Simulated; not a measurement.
Crystal: VS2.

```
CELL_PARAMETERS angstrom
3.26967 0.00000 0.00000
-1.63483 2.83161 0.00000
0.00000 0.00000 5.93307
ATOMIC_POSITIONS crystal
V 0.00000 0.00000 0.00000
S 0.33333 0.66667 0.23938
S 0.66667 0.33333 0.76062
```

The cell is a database's computed one.

```yaml
Program: an electronic-structure code
Task: relaxation of cell and atoms
Functional: BLYP
Dispersion: D3(BJ)
Potentials_or_basis: built-in PAW
Cutoff: "420 eV (not typed: the program's choice for these potentials)"
k_mesh: 9 × 9 × 5
Occupations: fermi-dirac, width 0.05 eV
Spin: collinear spin, ferromagnetic start
Starting_moments: "[2.0, 0.0, 0.0] μB"
```

At the start: volume 18.31 Å³/atom.

**Question.** Where does the relaxation end?

**Answer.** It ends after 7 steps and the volume is 16.02 Å³/atom (-12.5 %); space group P-3m1 (No. 164, to 0.05 Å); moment 0.00 μB per cell.

Step by step:
| step | energy change (eV) | largest force (eV/Å) | volume (Å³) |
| --- | --- | --- | --- |
| 1 | 0.0000 | 0.4129 | 54.93 |
| 2 | -0.1097 | 0.4369 | 48.96 |
| 3 | -0.1296 | 0.0624 | 47.97 |
| 4 | -0.1304 | 0.0122 | 48.16 |
| 5 | -0.1305 | 0.0006 | 48.01 |
| 6 | -0.1305 | 0.0003 | 48.05 |
| 7 | -0.1300 | 0.0003 | 48.05 |

Final structure:
```
V S
1.0
     3.17824    0.00000    0.00000
    -1.58912    2.75244    0.00000
     0.00000    0.00000    5.49228
V S
1 2
Direct
  0.00000 0.00000 0.00000
  0.33333 0.66667 0.26536
  0.66667 0.33333 0.73464
```

Caveat: the plane-wave basis is chosen anew once the cell has moved, so the energies of steps on either side of that aren't comparable; the PAW data sets come from PBE, with cores solved anew for the run's functional, which leaves a small shift of forces and pressure; the starting moments weren't kept.

Time and hardware: the BLYP+D3(BJ) cell relaxation behind this (3 atoms in its input) took 7.8 s (wall time) on 2 threads of AMD EPYC 9R45 (Zen 5), with a peak memory of 0.54 GiB. The command was `dft run input.yaml --threads 2 --pin off --max-ram 5632MiB --backend cpu --events-out ev --progress --plain --runs-dir out`. The host was shared, so the time is rough. The program was a development build.
